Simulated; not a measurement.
## Cd$_{2}$SeS: Cd jump into a vacancy

The calculation used an electronic-structure code, DFT PBE, scalar-relativistic, plane waves, PAW. Cutoff 420 eV, Γ-centred 4×4×4 k-points, Gaussian smearing of 0.05 eV. No spin polarisation.

The perfect supercell:

```yaml
crystal:
  lattice:
    - [4.28750, 0.00000, -6.99691]
    - [4.28750, 0.00000, 6.99691]
    - [-4.28750, -7.42618, 0.00000]
  atoms:
    - { symbol: Cd, position: [0.75541, 0.24459, 0.00000] }
    - { symbol: Cd, position: [0.25541, 0.74459, 0.00000] }
    - { symbol: Cd, position: [0.75541, 0.24459, 0.50000] }
    - { symbol: Cd, position: [0.25541, 0.74459, 0.50000] }
    - { symbol: Cd, position: [0.82810, 0.83857, 0.16667] }
    - { symbol: Cd, position: [0.32810, 0.33857, 0.16667] }
    - { symbol: Cd, position: [0.82810, 0.83857, 0.66667] }
    - { symbol: Cd, position: [0.32810, 0.33857, 0.66667] }
    - { symbol: Se, position: [0.52016, 0.14651, 0.16667] }
    - { symbol: Se, position: [0.02016, 0.64651, 0.16667] }
    - { symbol: Se, position: [0.52016, 0.14651, 0.66667] }
    - { symbol: Se, position: [0.02016, 0.64651, 0.66667] }
    - { symbol: S, position: [0.93900, 0.06100, 0.00000] }
    - { symbol: S, position: [0.43900, 0.56100, 0.00000] }
    - { symbol: S, position: [0.93900, 0.06100, 0.50000] }
    - { symbol: S, position: [0.43900, 0.56100, 0.50000] }
```

Atom 1 (Cd) is removed, leaving a vacancy of charge -2 (uniform background), and atom 6 jumps 4.16 Å into it. The vacancy and the half-way point are each relaxed at fixed cell, keeping their symmetry. The supercell is small, and one in 8 of its Cd atoms is missing.

**Question.** How high does the half-way point lie?

**Answer.** Symmetry doesn't hold the atom half-way in this supercell: it slides off along the path as the atoms relax, so this start gives no barrier.

Cost: 2 runs of about 52 core-minutes in all, on Intel Xeon Platinum 8559C (Emerald Rapids) (shared hosts).